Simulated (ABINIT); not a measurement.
Input of an ABINIT 10.8.3 (patched build) run:

run.abi

```
ndtset 7
scalecart1 3*0.9795861087
scalecart2 3*0.9864848297
scalecart3 3*0.9932883884
scalecart4 3*1.0000000000
scalecart5 3*1.0066227096
scalecart6 3*1.0131594038
scalecart7 3*1.0196128224

pp_dirpath "./"
pseudos "As.upf, Ti.upf"

acell 6.9545464664 6.9545464664 11.3830809715
rprim
     1.0000000000     0.0000000000     0.0000000000
    -0.5000000000     0.8660254038     0.0000000000
     0.0000000000     0.0000000000     1.0000000000
ntypat 2
znucl 33 22
natom 4
typat 1 1 2 2
xred
     0.3333333333     0.6666666667     0.2500000000
     0.6666666667     0.3333333333     0.7500000000
     0.0000000000     0.0000000000     0.0000000000
     0.0000000000     0.0000000000     0.5000000000

ecut 1142.878222 eV

kptopt 1
ngkpt 8 8 5
nshiftk 1
shiftk 0.0 0.0 0.0

ixc -116133

nband 33
occopt 3
tsmear 0.05 eV

nstep 100
tolvrs 1.0e-10

iomode 3
prtwf 0
prtden 0
prteig 0
prtebands 0
enunit 1
```

Potentials or basis: PseudoDojo NC SR PBEsol v0.4.1 standard.

Command:

```bash
$ mpirun --bind-to none -np 4 abinit run.abi > log 2>&1
```

Question: Estimate the equilibrium volume.

Answer: 17.16 Å³/atom.

Question: Predict the pressure derivative of the bulk modulus.

Answer: 4.3.

Energy against volume, from the lowest point:
```tsv
volume (Å³/atom)	energy (meV/atom)
16.603	7.32
16.957	0.53
17.310	0.00
17.663	5.10
18.017	15.25
18.370	29.92
18.723	48.66
```

Caveat: pressures at fixed basis lie under the slope of the energies; the cell was scaled at fixed shape and fractional positions, which overstates the stiffness of a crystal with free parameters, most of all of layers and chains.

The PBEsol equation of state behind this (4 atoms in its input) took 20 min on 4 MPI ranks of Arm Neoverse V1. The host was shared with other jobs, which can slow a run.
